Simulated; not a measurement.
## Defects and dopants in LaAlSi

Calculated with a plane-wave PAW code (scalar-relativistic, PAW set soft_2), not measured. The host crystal, relaxed (Kohn–Sham gap 0.00 eV):

```
CELL_PARAMETERS angstrom
-2.13587 2.13587 7.30946
2.13587 -2.13587 7.30946
2.13587 2.13587 -7.30946
ATOMIC_POSITIONS crystal
Al 0.95837 0.95837 0.00000
Al 0.70837 0.20837 0.50000
La 0.12479 0.62479 0.50000
La 0.37479 0.37479 0.00000
Si 0.54184 0.04184 0.50000
Si 0.79184 0.79184 0.00000
```

Atoms are relaxed in small periodic supercells at the host's cell. Formation energies are those of the neutral defect, with atoms from and to the elements' standard states and no corrections; they are left out where an element with a U changes, an open 4f shell is known to end too high at times, atoms moved far or the cell holds a carrier in a band. Distances are those to the atoms of the nearest element, out to 1.25 times the shortest (mean and range); atoms of other elements can lie among them. They are left out where the atom moved off its site or the cell is too small to hold the shell. Moments under 0.05 μB aren't shown.

```csv
defect,method,host atoms,formation energy (eV),"nearest element, host → defect (Å)",notes
Al on a Si site + Si on an Al site,PBEsol,30,?,–,–
F interstitial,PBEsol,30,–,–,a b c
Y on a La site,PBEsol,30,0.22,6 Al: 3.25 (3.24 to 3.26) → 3.22 (3.20 to 3.22),–
```

Notes: a, one start site alone, and another structure may lie lower; b, the neutral cell holds a carrier in a band of the host; c, the run had no spin, so the odd electron couldn't take a moment, and a state with one unpaired electron may lie lower.

Task: What does the calculation give for the withheld row?

Result: formation energy (eV): 0.42.

Caveats: one start alone; small cells.

Wall time of the runs, where recorded: PBEsol single point (3 runs, 30 atoms), 6.4 to 7.2 s each; PBEsol cell relaxation (3 runs, 6 atoms), 28 to 39 s each; PBEsol relaxation (3 runs, 30 to 31 atoms), 1.7 to 4 min each. They ran on 8 threads of Arm Neoverse V2. Launch command: `dft run input.yaml --threads 8 --pin off --max-ram 14336MiB --backend cpu --events-out ev --progress --plain --runs-dir out`. The times give a sense of scale, and aren't a controlled comparison. The machines were shared, so the times are rough. The program was a development build.
